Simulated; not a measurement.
B4Rh5, one structure, two calculations

Cell: a Materials Project structure (computed, not necessarily an observed phase).

```
B Rh
1.0
     3.32321    0.00000    0.00000
    -1.66161    2.87799    0.00000
     0.00000    0.00000   20.29893
B Rh
8 10
Cartesian
  1.6616 0.9593 1.7446
  0.0000 1.9187 11.8941
  1.6616 0.9593 6.1641
  0.0000 1.9187 14.1349
  1.6616 0.9593 3.9854
  0.0000 1.9187 16.3135
  0.0000 1.9187 18.5543
  1.6616 0.9593 8.4048
  0.0000 0.0000 17.3035
  0.0000 0.0000 13.1449
  0.0000 0.0000 7.1540
  1.6616 0.9593 19.3370
  1.6616 0.9593 11.1114
  1.6616 0.9593 15.2242
  0.0000 0.0000 2.9954
  0.0000 1.9187 9.1875
  0.0000 1.9187 0.9619
  0.0000 1.9187 5.0747
```

Atoms are numbered from 1 in the order listed; like atoms form one site, named after its first atom.

First run. Computed with an electronic-structure code: DFT, PBE, plane waves and PAW, scalar-relativistic, 420 eV cutoff, Γ-centred 11×11×2 k-points, Fermi–Dirac smearing 0.05 eV.

```json
{"site": "B1", "atom": "1", "V_zz (10²¹ V/m²)": "1.07", "η": "0.00"}
{"site": "B3", "atom": "3", "V_zz (10²¹ V/m²)": "1.18", "η": "0.00"}
{"site": "Rh9", "atom": "9", "V_zz (10²¹ V/m²)": "-9.15", "η": "0.00"}
{"site": "Rh12", "atom": "12", "V_zz (10²¹ V/m²)": "-6.24", "η": "0.00"}
{"site": "Rh14", "atom": "14", "V_zz (10²¹ V/m²)": "-12.13", "η": "0.00"}
```

Second run. The same atoms and settings, except that the functional is r2SCAN and the cutoff is 500 eV.

**Question.** What does the second run give?

**Answer.** 

```
site  atom    V_zz     η  change of V_zz
  B1     1    1.08  0.00           +0.01
  B3     3    1.19  0.00           +0.01
 Rh9     9   -9.64  0.00           -0.49
Rh12    12   -6.65  0.00           -0.41
Rh14    14  -12.75  0.00           -0.62
```

The largest change of V_zz is on Rh14, from -12.13 to -12.75. In per cent, |V_zz| changes by +5 to +7 on Rh (all sites that start above 2).

The run finds no gap above 0.1 eV (a metal, or nearly one), so the gradients can move by 10 % or more with the k-mesh. Without spin–orbit coupling (the program notes it for Rh) the gradients can shift by some per cent, and by up to a factor of two, as the program warns. With these PAW files V_zz is typically within 2 to 3 % of all-electron values, but misses above 10 % occur on Rh.

Run times: of two timed runs behind this (inputs of 18 atoms), the shorter needed 47 s of wall time and the longer 1.7 min, on one thread of Intel Xeon Platinum 8259CL (Skylake/Cascade Lake). Launch command: `dft run input.yaml --threads 1 --pin off --max-ram 2560MiB --backend cpu --events-out ev --progress --plain --runs-dir out`. The hosts were shared, and the program was a development build.
